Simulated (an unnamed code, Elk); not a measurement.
## BeSe (F-43m): several responses side by side

Conventional cell: a = 5.128 Å, b = 5.128 Å, c = 5.128 Å, α = 90.00°, β = 90.00°, γ = 90.00°. Be (atom 1) has 4 Se at 2.22 Å as nearest neighbours. Around Se (atom 2) lie 4 Be at 2.22 Å.

The unnamed code runs use the cell relaxed by PAW under their functional, Elk runs the cell as listed.

Question: What are its gap and electron mass? (PBEsol, all-electron LAPW in the unnamed code, scalar-relativistic; a = 5.128 Å; k mesh 8×8×8, fixed occupations, basis error target 1 meV/atom)

Answer: Kohn-Sham band edges (the gap between refined extrema, the direct gap on the fine mesh): gap = 2.46 eV, least direct gap = 4.29 eV, electron conductivity mass = 0.338 mₑ, ε∞ without local fields (PAW) = 6.62.

Question: How far does TB-mBJ open the gap? (TB-mBJ, all-electron APW+lo in Elk 11.2.3 with local patches, scalar-relativistic; a = 5.070 Å; k mesh 16×16×16, Fermi-Dirac smearing of 0.027 eV, RKmax 7.5; semilocal: PBEsol on 16×16×16)

Answer: Kohn-Sham gaps on a k mesh: semilocal gap = 2.39 eV, TB-mBJ gap = 3.44 eV, c = 1.22.

Question: How stiff is it? (PBEsol, all-electron LAPW in the unnamed code, scalar-relativistic; a = 5.128 Å; k mesh 8×8×8, strains of ±0.008, fixed occupations, basis error target 0.5 meV/atom)

Answer: Elastic moduli (Hill averages, relaxed ions; θ_D from sound speeds over directions): B = 79.6 GPa, G = 54.1 GPa, C11 = 131 GPa, C44 = 67.3 GPa, ν = 0.223, θ_D = 451 K.

Question: How does it vibrate? (PBEsol, all-electron LAPW in the unnamed code, scalar-relativistic; a = 5.128 Å; k mesh 8×8×8, fixed occupations, basis error target 1 meV/atom; q mesh 2×2×2)

Answer: Harmonic phonons by finite displacements (no LO-TO term; negative means unstable): highest mode = 610 cm⁻¹, lowest at L = 97.6 cm⁻¹, lowest at X = 137 cm⁻¹, highest at Γ = 509 cm⁻¹.

Question: How does it screen a field? (PBEsol, PAW on the unnamed code's default frozen-core files (fitted under PBE), scalar-relativistic; a = 5.128 Å; k mesh 8×8×8, fixed occupations, cutoff 420 eV)

Answer: Dielectric response and Born charges by linear response (direction means): ε∞ = 6.11, largest |Z*| = 1.53 e, ε₀ = 7.7.

Question: How much do local fields and the kernel change ε∞?

Answer: From 6.62 (independent particles) to 6.11 (linear response), -8 %. The two sums use different k meshes, so a part of a few per cent can be the mesh's.

Caveats: no spin-orbit coupling on heavy atoms (band edges, TB-mBJ); semilocal gaps are low, and light masses and ε∞ follow the gap (band edges); the listed cell is idealised, measured hot or off later refinements (TB-mBJ); TB-mBJ has no energy functional, levels alone carry meaning (TB-mBJ); constants at zero field, no piezoelectric stiffening (moduli); frozen-core PAW files fitted under PBE, their cores solved anew for the functional of the run (field response); zone-boundary modes aren't tested (field response); field response not resolved by the mesh (field response); semilocal gaps are low, so ε∞ comes out large.

Run times, on one thread of Arm Neoverse V1 or Arm Neoverse V2: PBEsol band structure in the unnamed code (2 runs, 2 atoms), 46 to 68 s each; PBEsol elastic-constant run in the unnamed code (2 atoms), 2.9 min; PBEsol phonon run in the unnamed code (2 runs), 35 s to 8.3 min each. The times give a sense of scale, and aren't a controlled comparison. The hosts were shared, and the unnamed code was a development build.
